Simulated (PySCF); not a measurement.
# AlP under changes of volume

One of the cells (20.246 Å³/atom); the others are scaled copies at fixed shape and fractional positions:

```
P Al
1.0
     0.00000    2.72550    2.72550
     2.72550    0.00000    2.72550
     2.72550    2.72550    0.00000
P Al
1 1
Direct
  0.75000 0.75000 0.75000
  0.00000 0.00000 0.00000
```

- Program: PySCF 2.14.0
- Functional: PBE
- Potentials or basis: DZVP-MOLOPT-SR/GTH-PBE (potentials made for PBE)
- k mesh: 7 × 7 × 7
- Occupations: fermi-dirac, width 0.05 eV
- Spin: no spin polarisation

```csv
volume (Å³/atom),energy over the lowest point (meV/atom),gap on the mesh (eV)
19.031,49.83,1.62
19.436,?,?
19.841,14.67,1.70
20.246,5.20,1.74
20.651,0.46,1.77
21.056,0.00,1.80
21.461,3.43,1.83
```

Task: What does the run at 19.436 Å³/atom give?

Result: Energy over the lowest point 29.37 meV/atom; gap on the mesh 1.66 eV.

Worked out: A Birch-Murnaghan fit of order 3 (a polynomial in V^(-2/3)) to the other rows has its minimum at 20.90 Å³/atom with B0 = V·E''(V) = 82 GPa and B' = 4.1. It gives 29.36 meV/atom at 19.436 Å³/atom, against the run's 29.37. A straight line through the other rows of the gap, of slope 1.74 eV per unit of ln V, gives 1.66 eV, against the run's 1.66.

Energies are extrapolated to zero smearing.

Caveats: an odd mesh through Γ misses points on the zone boundary, where band edges often lie; the basis of atomic orbitals isn't converged, which shifts pressures, moduli and gaps.

Timing: 7 timed runs behind this (inputs of 2 atoms) took 33 to 35 s of wall time each (median 34 s), on 4 threads of Arm Neoverse V1. The hosts were shared with other jobs, which can slow a run.
